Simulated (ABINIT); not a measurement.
# CaF2 (Fluorite) (Fm-3m) in ABINIT: a series of runs

Aim: see how the results for CaF2 (Fluorite) move with the level of theory and the settings. Levels: LDA, PBE. Tasks: single point.

Everything below comes from runs of ABINIT 10.8.3 (patched build). Logs are shortened: lines on timing, memory, paths and dates and some standing lists are left out, and cuts for length are marked. The log counts tension as positive stress, the text compression.

### Step 1. The structure

It takes space group Fm-3m (No. 225, cubic). Conventional cell: a = 5.462 Å, b = 5.462 Å, c = 5.462 Å, α = 90.00°, β = 90.00°, γ = 90.00°. Ca (site symmetry m-3m) is surrounded by 8 F at 2.37 Å. Around F (site symmetry -43m) lie 4 Ca at 2.37 Å.

### Step 2. Single point, LDA

Contents of run.abi:

```
# Pseudopotentials
pp_dirpath "./"
pseudos "Ca.upf, F.upf"

# Structure
acell 7.2985328152 7.2985328152 7.2985328152
rprim
     0.0000000000     0.7071067812     0.7071067812
     0.7071067812     0.0000000000     0.7071067812
     0.7071067812     0.7071067812     0.0000000000
ntypat 2
znucl 20 9
natom 3
typat 1 2 2
xred
     0.0000000000     0.0000000000     0.0000000000
     0.7500000000     0.7500000000     0.7500000000
     0.2500000000     0.2500000000     0.2500000000

# Plane-wave basis
ecut 35.0

# k points
kptopt 1
ngkpt 6 6 6
nshiftk 1
shiftk 0.0 0.0 0.0

# Exchange and correlation
ixc 7

# Bands and occupations
nband 16
occopt 3
tsmear 0.00183747

# SCF cycle
nstep 100
tolvrs 1.0e-10

# Output
iomode 3
prtwf 0
prteig 0
prtebands 0
enunit 1
prtden 1
prtvha 1
prtvclmb 1
prtpot 1
prtelf 1
```

Potentials or basis: PseudoDojo NC SR LDA v0.4.1 standard.

Command:

```console
abinit run.abi > log 2>&1
```

run.abo:

```text
.Version 10.8.3 of ABINIT
 Symmetries : space group Fm -3 m (#225); Bravais cF (face-center cubic)
================================================================================
 Values of the parameters that define the memory need of the present run
     intxc =       0    ionmov =       0      iscf =       7    lmnmax =       6
     lnmax =       6     mgfft =      40  mpssoang =       3    mqgrid =    3001
     natom =       3  nloc_mem =       1    nspden =       1   nspinor =       1
    nsppol =       1      nsym =      48    n1xccc =    2501    ntypat =       2
    occopt =       3   xclevel =       1
       mpw =        2746          nfft =       64000          nkpt =          16
================================================================================
================================================================================

--------------------------------------------------------------------------------
------------- Echo of variables that govern the present computation ------------
--------------------------------------------------------------------------------
 -outvars: echo values of preprocessed input variables --------
            acell      7.2985328152E+00  7.2985328152E+00  7.2985328152E+00 Bohr
              amu      4.00780000E+01  1.89984032E+01
             ecut      3.50000000E+01 Hartree
           enunit           1
              ixc           7
         kptrlatt        6    0    0      0    6    0      0    0    6
          kptrlen      4.37911969E+01
            natom           3
            nband          16
            ngfft          40      40      40
             nkpt          16
            nstep         100
             nsym          48
           ntypat           2
           occopt           3
        prtebands           0
           prteig           0
           prtelf           1
           prtpot           1
         prtvclmb           1
           prtvha           1
            prtwf           0
            rprim      0.0000000000E+00  7.0710678120E-01  7.0710678120E-01
                       7.0710678120E-01  0.0000000000E+00  7.0710678120E-01
                       7.0710678120E-01  7.0710678120E-01  0.0000000000E+00
          spgroup         225
           tolvrs      1.00000000E-10
           tsmear      1.83747000E-03 Hartree
            typat      1  2  2
           xangst      0.0000000000E+00  0.0000000000E+00  0.0000000000E+00
                       4.0964999973E+00  4.0964999973E+00  4.0964999973E+00
                       1.3654999991E+00  1.3654999991E+00  1.3654999991E+00
            xcart      0.0000000000E+00  0.0000000000E+00  0.0000000000E+00
                       7.7412630697E+00  7.7412630697E+00  7.7412630697E+00
                       2.5804210232E+00  2.5804210232E+00  2.5804210232E+00
             xred      0.0000000000E+00  0.0000000000E+00  0.0000000000E+00
                       7.5000000000E-01  7.5000000000E-01  7.5000000000E-01
                       2.5000000000E-01  2.5000000000E-01  2.5000000000E-01
            znucl       20.00000    9.00000

================================================================================

 chkinp: Checking input parameters for consistency.

================================================================================
== DATASET  1 ==================================================================

--- !DatasetInfo
iteration_state: {dtset: 1, }
dimensions: {natom: 3, nkpt: 16, mband: 16, nsppol: 1, nspinor: 1, nspden: 1, mpw: 2746, }
cutoff_energies: {ecut:  35.0, pawecutdg:  -1.0, }
electrons: {nelect:   2.40000000E+01, charge:   0.00000000E+00, occopt:   3.00000000E+00, tsmear:   1.83747000E-03, }
meta: {optdriver: 0, ionmov: 0, optcell: 0, iscf: 7, paral_kgb: 0, }
...

 Exchange-correlation functional for the present dataset will be:
  LDA: Perdew-Wang 92 LSD fit to Ceperley-Alder data - ixc=7
  J.P.Perdew and Y.Wang, PRB 45, 13244 (1992)

 Real(R)+Recip(G) space primitive vectors, cartesian coordinates (Bohr,Bohr^-1):
 R(1)=  0.0000000  5.1608420  5.1608420  G(1)= -0.0968834  0.0968834  0.0968834
 R(2)=  5.1608420  0.0000000  5.1608420  G(2)=  0.0968834 -0.0968834  0.0968834
 R(3)=  5.1608420  5.1608420  0.0000000  G(3)=  0.0968834  0.0968834 -0.0968834
 Unit cell volume ucvol=  2.7491073E+02 bohr^3
 Angles (23,13,12)=  6.00000000E+01  6.00000000E+01  6.00000000E+01 degrees

 getcut: wavevector=  0.0000  0.0000  0.0000  ngfft=  40  40  40
         ecut(hartree)=     35.000   => boxcut(ratio)=   2.05790

--- Pseudopotential description ------------------------------------------------
- pspini: atom type   1  psp file is ./Ca.upf
12 -1012 2 -1 1724                            pspcod,pspxc,lmax,lloc,mmax
     nproj     2     2     2

- pspini: atom type   2  psp file is ./F.upf
12 -1012 2 -1 824                             pspcod,pspxc,lmax,lloc,mmax
     nproj     2     2     1

   5.37740407E+02                                ecore*ucvol(ha*bohr**3)
--------------------------------------------------------------------------------

================================================================================

--- !BeginCycle
iteration_state: {dtset: 1, }
solver: {iscf: 7, nstep: 100, nline: 4, wfoptalg: 0, }
tolerances: {tolvrs: 1.00E-10, }
...

     iter   Etot(hartree)      deltaE(h)  residm     vres2
 ETOT  1  -87.978581283090    -8.798E+01 1.409E-01 2.374E+02
 ETOT  2  -88.001134999271    -2.255E-02 2.132E-02 2.683E+02
 ETOT  3  -88.097753957816    -9.662E-02 2.715E-03 4.751E+00
 ETOT  4  -88.099012274605    -1.258E-03 2.224E-03 4.991E-02
 ETOT  5  -88.099028035968    -1.576E-05 6.099E-04 1.353E-03
 ETOT  6  -88.099028139805    -1.038E-07 8.349E-04 1.237E-04
 ETOT  7  -88.099028140538    -7.327E-10 5.368E-04 3.837E-05
 ETOT  8  -88.099028147536    -6.999E-09 7.560E-04 1.175E-06
 ETOT  9  -88.099028147715    -1.788E-10 6.030E-04 1.431E-10
 ETOT 10  -88.099028147719    -3.681E-12 8.956E-04 3.191E-11

 At SCF step   10       vres2   =  3.19E-11 < tolvrs=  1.00E-10 =>converged.

 Compute ELF
--------------------------------------------------------------------------------

 Compute kinetic energy density

 Compute gradient of the electron density
 Electron Localization Function (ELF) [min:0;max:1]
)     Maximum=    8.8888E-01  at reduced coord.    0.8750    0.9750    0.9750
)     Minimum=    2.1240E-05  at reduced coord.    0.0000    0.0000    0.0000
   Integrated=    7.8402E+01

--------------------------------------------------------------------------------
 End of ELF section

 Cartesian components of stress tensor (hartree/bohr^3)
  sigma(1 1)=  2.94242033E-04  sigma(3 2)=  0.00000000E+00
  sigma(2 2)=  2.94242033E-04  sigma(3 1)=  0.00000000E+00
  sigma(3 3)=  2.94242033E-04  sigma(2 1)=  0.00000000E+00

--- !ResultsGS
iteration_state: {dtset: 1, }
comment   : Summary of ground state results
lattice_vectors:
- [  0.0000000,   5.1608420,   5.1608420, ]
- [  5.1608420,   0.0000000,   5.1608420, ]
- [  5.1608420,   5.1608420,   0.0000000, ]
lattice_lengths: [   7.29853,    7.29853,    7.29853, ]
lattice_angles: [ 60.000,  60.000,  60.000, ] # degrees, (23, 13, 12)
lattice_volume:   2.7491073E+02
convergence: {deltae: -3.681E-12, res2:  3.191E-11, residm:  8.956E-04, diffor: null, }
etotal    :  -8.80990281E+01
entropy   :   0.00000000E+00
fermie    :   1.51945341E-01
cartesian_stress_tensor: # hartree/bohr^3
- [  2.94242033E-04,   0.00000000E+00,   0.00000000E+00, ]
- [  0.00000000E+00,   2.94242033E-04,   0.00000000E+00, ]
- [  0.00000000E+00,   0.00000000E+00,   2.94242033E-04, ]
pressure_GPa:  -8.6569E+00
xred      :
- [  0.0000E+00,   0.0000E+00,   0.0000E+00, Ca]
- [  7.5000E-01,   7.5000E-01,   7.5000E-01,  F]
- [  2.5000E-01,   2.5000E-01,   2.5000E-01,  F]
cartesian_forces: # hartree/bohr
- [ -0.00000000E+00,  -0.00000000E+00,  -0.00000000E+00, ]
- [ -0.00000000E+00,  -0.00000000E+00,  -0.00000000E+00, ]
- [ -0.00000000E+00,  -0.00000000E+00,  -0.00000000E+00, ]
force_length_stats: {min:   0.00000000E+00, max:   0.00000000E+00, mean:   0.00000000E+00, }
...

 Integrated electronic density in atomic spheres:
 ------------------------------------------------
 Atom  Sphere_radius  Integrated_density
    1        2.00000          7.56379403
    2        2.00000          7.04006560
    3        2.00000          7.04006560
================================================================================

 ----iterations are completed or convergence reached----

 Mean square residual over all n,k,spin=   95.303E-07; max=  89.562E-05
 reduced coordinates (array xred) for    3 atoms
       0.000000000000      0.000000000000      0.000000000000
       0.750000000000      0.750000000000      0.750000000000
       0.250000000000      0.250000000000      0.250000000000
 rms dE/dt=  0.0000E+00; max dE/dt=  0.0000E+00; dE/dt below (all hartree)
    1       0.000000000000      0.000000000000      0.000000000000
    2       0.000000000000      0.000000000000      0.000000000000
    3       0.000000000000      0.000000000000      0.000000000000

 cartesian coordinates (angstrom) at end:
    1      0.00000000000000     0.00000000000000     0.00000000000000
    2      4.09649999728889     4.09649999728889     4.09649999728889
    3      1.36549999909630     1.36549999909630     1.36549999909630

 cartesian forces (hartree/bohr) at end:
    1     -0.00000000000000    -0.00000000000000    -0.00000000000000
    2     -0.00000000000000    -0.00000000000000    -0.00000000000000
    3     -0.00000000000000    -0.00000000000000    -0.00000000000000
 frms,max,avg= 0.0000000E+00 0.0000000E+00   0.000E+00  0.000E+00  0.000E+00 h/b

 cartesian forces (eV/Angstrom) at end:
    1     -0.00000000000000    -0.00000000000000    -0.00000000000000
    2     -0.00000000000000    -0.00000000000000    -0.00000000000000
    3     -0.00000000000000    -0.00000000000000    -0.00000000000000
 frms,max,avg= 0.0000000E+00 0.0000000E+00   0.000E+00  0.000E+00  0.000E+00 e/A
 length scales=  7.298532815200  7.298532815200  7.298532815200 bohr
              =  3.862217236211  3.862217236211  3.862217236211 angstroms
 Fermi (or HOMO) energy (eV) =   4.13464   Average Vxc (eV)= -10.45015
 Eigenvalues (   eV  ) for nkpt=  16  k points:
 kpt#   1, nband= 16, wtk=  0.00463, kpt=  0.0000  0.0000  0.0000 (reduced coord)
 -34.75752  -18.73275  -17.91609  -15.93759  -15.93759  -15.93759   -1.40489   -1.40489
  -1.40489    0.48855    0.48855    0.48855    7.69582    9.81470    9.81471   11.95587
 prteigrs : prtvol=0 or 1, do not print more k-points.

--- !EnergyTerms
iteration_state     : {dtset: 1, }
comment             : Components of total free energy in Hartree
kinetic             :  4.55654096347268E+01
hartree             :  2.22138682718365E+01
xc                  : -1.81515129199264E+01
Ewald energy        : -6.00259886781714E+01
psp_core            :  1.95605460635125E+00
local_psp           : -7.73865913958955E+01
non_local_psp       : -2.27026766663998E+00
internal            : -8.80990281477188E+01
'-kT*entropy'       :  1.87942306218436E-15
total_energy        : -8.80990281477188E+01
total_energy_eV     : -2.39729668282313E+03
band_energy         : -8.96903181158134E+00
...

 Cartesian components of stress tensor (hartree/bohr^3)
  sigma(1 1)=  2.94242033E-04  sigma(3 2)=  0.00000000E+00
  sigma(2 2)=  2.94242033E-04  sigma(3 1)=  0.00000000E+00
  sigma(3 3)=  2.94242033E-04  sigma(2 1)=  0.00000000E+00

-Cartesian components of stress tensor (GPa)         [Pressure= -8.6569E+00 GPa]
- sigma(1 1)=  8.65689950E+00  sigma(3 2)=  0.00000000E+00
- sigma(2 2)=  8.65689950E+00  sigma(3 1)=  0.00000000E+00
- sigma(3 3)=  8.65689950E+00  sigma(2 1)=  0.00000000E+00

== END DATASET(S) ==============================================================
================================================================================

 -outvars: echo values of variables after computation  --------
            acell      7.2985328152E+00  7.2985328152E+00  7.2985328152E+00 Bohr
           etotal     -8.8099028148E+01
            fcart     -0.0000000000E+00 -0.0000000000E+00 -0.0000000000E+00
                      -0.0000000000E+00 -0.0000000000E+00 -0.0000000000E+00
                      -0.0000000000E+00 -0.0000000000E+00 -0.0000000000E+00
            rprim      0.0000000000E+00  7.0710678120E-01  7.0710678120E-01
                       7.0710678120E-01  0.0000000000E+00  7.0710678120E-01
                       7.0710678120E-01  7.0710678120E-01  0.0000000000E+00
           strten      2.9424203338E-04  2.9424203338E-04  2.9424203338E-04
                       0.0000000000E+00  0.0000000000E+00  0.0000000000E+00
           xangst      0.0000000000E+00  0.0000000000E+00  0.0000000000E+00
                       4.0964999973E+00  4.0964999973E+00  4.0964999973E+00
                       1.3654999991E+00  1.3654999991E+00  1.3654999991E+00
             xred      0.0000000000E+00  0.0000000000E+00  0.0000000000E+00
                       7.5000000000E-01  7.5000000000E-01  7.5000000000E-01
                       2.5000000000E-01  2.5000000000E-01  2.5000000000E-01
 Calculation completed.
```

Run time: 45 s. Hardware: 1 thread of Intel Xeon Platinum 8175M at 2.50GHz (Skylake/Cascade Lake), shared host; peak memory 0.08 GiB.

Results:

* Free energy: -2397.2967 eV
* Band gap on the k mesh: 6.95 eV, indirect (least direct gap 7.21 eV)
* Valence electrons inside the program's atomic spheres: Ca 7.56; F 7.04

Caveat: the cutoff is too short for stress, so the log's stress isn't used.

[end of part 1 of 2]
